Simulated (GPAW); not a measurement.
Set up this calculation in GPAW 26.7.0, as an ASE script.

- Task: equation of state
- Functional: PW91
- Potentials or basis: PAW data sets generated in the run's folder for this functional
- Cutoff: 600 eV
- Basis: pw
- k mesh: 11 × 11 × 11
- Occupations: fermi-dirac, width 0.05 eV
- Spin: no spin polarisation
- Maxiter: 150
- Eos scales: [0.94, 0.96, 0.98, 1.0, 1.02, 1.04, 1.06]

The structure of Au lies in Au.xyz:

```xyz
1
Lattice="0.0000000000 2.0350000000 2.0350000000 2.0350000000 0.0000000000 2.0350000000 2.0350000000 2.0350000000 0.0000000000" Properties=species:S:1:pos:R:3 pbc="T T T"
Au     0.0000000000      0.0000000000      0.0000000000
```

One way to write it, as run:

run.py

```python
from ase.eos import EquationOfState
from ase.io import Trajectory, read
from ase.units import GPa
from gpaw import GPAW, PW, setup_paths

setup_paths.insert(0, '.')

atoms = read('Au.xyz')

traj = Trajectory('eos.traj', 'w')
volumes, energies = [], []
for x in [0.94, 0.96, 0.98, 1.0, 1.02, 1.04, 1.06]:
    a = atoms.copy()
    a.set_cell(atoms.cell * x**(1 / 3), scale_atoms=True)
    calc = GPAW(mode=PW(600),
                xc='GGA_X_PW91+GGA_C_PW91',
                kpts={'size': (11, 11, 11), 'gamma': True},
                occupations={'name': 'fermi-dirac', 'width': 0.05},
                nbands=14,
                convergence={'density': 1e-05, 'energy': 1e-05},
                maxiter=150,
                txt=f'eos-{x:.2f}.txt')
    a.calc = calc
    energies.append(a.get_potential_energy(force_consistent=True))
    volumes.append(a.get_volume())
    p = -a.get_stress()[:3].mean() / GPa
    calc.write(f'eos-{x:.2f}.gpw')
    traj.write(a)
    print(f'{x:.2f} {volumes[-1]:10.4f} A^3 {energies[-1]:14.6f} eV {p:9.3f} GPa', flush=True)

v0, e0, B = EquationOfState(volumes, energies, eos='birchmurnaghan').fit()
print(f'V0 = {v0:.4f} A^3, E0 = {e0:.6f} eV, B0 = {B / GPa:.2f} GPa')
```

Potentials or basis: PAW data sets generated in the run's folder for this functional, pw.

Run with:

```sh
$ gpaw-setup -f GGA_X_PW91+GGA_C_PW91 Au
$ OMP_NUM_THREADS=1 python run.py
```

Results of the run:

The equilibrium volume is 18.23 Å³/atom (rough: see the caveat) and the bulk modulus is 139 GPa (rough).

Caveat: with this Au data set, volumes or pressures lay over 1.5 % or 2 GPa off other programs in two to four cells of ten; the minimum lies near or beyond the end of the volumes run.

Wall time 99 s on 1 thread of Intel(R) Xeon(R) Platinum 8259CL CPU @ 2.50GHz (Skylake/Cascade Lake) (shared host), peak memory 0.19 GiB.
